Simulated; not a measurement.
# Electric field gradients in ZrO₂

The cell is a computed structure from the Materials Project (it need not be an observed phase), atoms as given.

Space group Pbca (No. 61); a = 5.2188, b = 5.3104, c = 10.2164 Å.

| site | Wyckoff | site symmetry | x | y | z |
| --- | --- | --- | --- | --- | --- |
| Zr | 8c | 1 | 0.5409 | 0.8412 | 0.1382 |
| O9 | 8c | 1 | 0.8346 | 0.6699 | 0.0338 |
| O11 | 8c | 1 | 0.2489 | 0.0871 | 0.2246 |

One atom of each set is listed.

Method: Kohn–Sham DFT, r2SCAN, plane waves and PAW, scalar-relativistic, 500 eV cutoff, Γ-centred 5×5×3 k-points, Fermi–Dirac smearing 0.02 eV.

C_Q = eQV_zz/h, which is 24.18 MHz for Q = 1 b and V_zz = 10²¹ V/m²; η = (V_xx − V_yy)/V_zz. ν_Q = 3|C_Q|/[2I(2I − 1)].

⁹¹Zr: I = 5/2, Q = -176.0 mb; ¹⁷O: I = 5/2, Q = -25.58 mb. Quadrupole moments are those of Pyykkö's year-2017 table.

| site | atoms | first shell | C_Q (MHz) | η | ν_Q (MHz) |
| --- | --- | --- | --- | --- | --- |
| Zr | 8 | 7 O at 2.06–2.23 Å | -23.1 | 0.35 | 3.46 |
| O9 | 8 | 3 Zr at 2.06–2.15 Å | 0.703 | 0.99 | 0.105 |
| O11 | 8 | 4 Zr at 2.19–2.23 Å | -0.960 | 0.22 | 0.144 |

Without spin–orbit coupling (the program notes it for Zr) the gradients can shift by some per cent, and by up to a factor of two, as the program warns. Where η is near 1 the sign of V_zz means little.

Cost: a run of the calculation behind this (24 atoms in its input) took 43 s on one thread of AMD EPYC 9R45 (Zen 5). Command: `dft run input.yaml --threads 1 --pin off --max-ram 2560MiB --backend cpu --events-out ev --progress --plain --runs-dir out`. The host was shared, so the time is rough. The program was a development build.
